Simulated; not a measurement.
## MgSe: the effect of functional

MgSe, a slab with vacuum:

```xyz
8
Lattice="4.2215 0.0000 0.0000 -2.1107 3.6559 0.0000 0.0000 0.0000 26.0542" Properties=species:S:1:pos:R:3 pbc="T T T"
Se    0.0000    2.4373    7.5000
Mg    2.1107    1.2186    8.3291
Se    2.1107    1.2186   10.9084
Mg    0.0000    2.4373   11.7374
Se    0.0000    2.4373   14.3167
Mg    2.1107    1.2186   15.1458
Se    2.1107    1.2186   17.7251
Mg    0.0000    2.4373   18.5542
```

The cell isn't the ideal one: the (0 0 1) slab of MgSe, cut from the database cell, not relaxed.

Alike in all runs:

```yaml
Program: an electronic-structure code
Task: band structure
Potentials_or_basis: built-in PAW
k_mesh: 7 × 7 × 1
Occupations: fermi-dirac, width 0.05 eV
Spin: no spin polarisation
```

```tsv
functional	cutoff	largest force (eV/Å)	work function (eV)
LDA	420 eV (not typed: the program's choice for these potentials)	0.72	3.00
PBEsol	420 eV (not typed: the program's choice for these potentials)	0.73	2.91
RPBE	420 eV (not typed: the program's choice for these potentials)	0.81	2.80
revPBE	420 eV (not typed: the program's choice for these potentials)	0.80	2.80
BLYP	420 eV (not typed: the program's choice for these potentials)	0.83	2.56
r2SCAN	500 eV (not typed: the program's choice for these potentials)	?	?
```

**Question.** What does the run with functional r2SCAN give?

**Answer.** Largest force 0.77 eV/Å; work function 2.98 eV.

Caveats: the PAW data sets come from PBE, with cores solved anew for the run's functional, which leaves a small shift of forces and pressure.

Runs at the PBE level aren't shown here.

Wall-clock times with 8 atoms in the input: PBEsol band structure, 22 s; BLYP band structure, 22 s; RPBE band structure, 22 s; LDA band structure, 35 s; revPBE band structure, 39 s; r2SCAN band structure, 39 s. They ran on 4 threads of Arm Neoverse V1. The times give a sense of scale, and aren't a controlled comparison. The hosts were shared with other jobs. The program was a development build.
